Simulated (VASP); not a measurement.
Runs of VASP 6.6.1 on MnAl15N16 (a cell with a defect). The cell holds a defect, 32 atoms: a = 6.220 Å, b = 6.220 Å, c = 9.960 Å, α = 90.00°, β = 90.00°, γ = 120.00°. 

| task | level | spin | U | fixed moment (μB) | cell | k mesh | grid for exact exchange (PRECFOCK) | screening parameter | mesh quality | moment (μB) | largest force (eV/Å) |
| --- | --- | --- | --- | --- | --- | --- | --- | --- | --- | --- | --- |
| single point | PBEsol+U | collinear, zero start | Mn d U = 3.5 eV | 0 | as given | 4 × 4 × 2 | - | - | not flagged | 0.00 | 0.03 |
| single point | PBEsol+U | collinear, zero start | Mn d U = 5.5 eV | 0 | as given | 3 × 3 × 2 | - | - | coarse | 0.00 | 0.19 |
| relaxation of the atoms | PBEsol+U | collinear, zero start | Mn d U = 3.5 eV | 0 | atoms relaxed from: atoms moved at random, drawn with an rms of 0.05 Å | 3 × 3 × 2 | - | - | coarse | 0.00 | 0.03 |
| single point | PBEsol | collinear, zero start | - | 0 | as given | 3 × 3 × 2 | - | - | coarse | 0.00 | (a) |
| single point | PBEsol+U | collinear, ferromagnetic start | Mn d U = 3.5 eV | 4 | as given | 3 × 3 × 2 | - | - | coarse | 4.00 | 1.30 |
| single point | HSE06 | collinear, zero start | - | 0 | as given | 2 × 2 × 2 | Fast | 0.2 1/A | coarse | 0.00 | 0.11 |
| single point | PBEsol+U | collinear, ferromagnetic start | Mn d U = 3.5 eV | - | as given | 3 × 3 × 2 | - | - | not flagged | 0.00 | 0.03 |

Alike in all rows: potentials or basis VASP PAW PBE potentials, release 64 (Mn_pv, Al, N); cutoff (eV) 450; smearing gaussian 0.03 eV.

Question: Estimate the missing entries.

Answer: (a) 0.36.

Caveats: some runs use coarse meshes; the PAW data sets were made with another functional, which shifts forces and pressure a little; the total moment is fixed, so each spin has its own Fermi level (some runs).

Wall-clock times with 32 atoms in the input: PBEsol single point, 7.5 min; PBEsol+U single point (4 runs), 6.2 to 12 min each; HSE06 single point, 19 min; PBEsol+U relaxation, 47 min. They ran on 4 MPI ranks of AMD EPYC 9R14 (Zen 4). Launch command: `mpirun -np 4 vasp_std > vasp.out`. The times give a sense of scale, and aren't a controlled comparison. The hosts were shared with other jobs, which can slow a run.
